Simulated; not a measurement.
# Bi: the effect of functional

Crystal: Bi.

```
Bi
1.0
     3.53451   -3.17380    0.00000
     3.53451    3.17380    0.00000
    -1.27682    0.00000    3.15452
Bi
2
Direct
  0.75306 0.75306 0.85738
  0.24694 0.24694 0.14262
```

This isn't the form of Bi at room conditions, which is rhombohedral.

The cell isn't the ideal one: volume scaled by 1.04.

Alike in all runs:

| Property | Result |
| --- | --- |
| Program | unnamed code |
| Task | single point |
| Potentials or basis | all-electron LAPW, scalar-relativistic |
| Cutoff | 184 eV (chosen from the basis error) |
| Basis error allowed | 0.001 eV/atom |
| k mesh | 6 × 6 × 9 |
| Occupations | fermi-dirac, width 0.05 eV |
| Spin | no spin polarisation |

Problem. One run gave: pressure -2.6 GPa; largest force 0.20 eV/Å. Which functional did it use?
A. r2SCAN
B. PBEsol
C. LDA

Solution. A.

```tsv
functional	pressure (GPa)	largest force (eV/Å)
LDA	-5.1	0.14
PBEsol	-4.0	0.11
r2SCAN	-2.6	0.20
```

Cost: 3 timed runs behind this (inputs of 2 atoms) needed 41 to 64 s of wall time each, on one thread of Arm Neoverse N1 or Arm Neoverse V1. The hosts were shared with other jobs. The program was a development build.
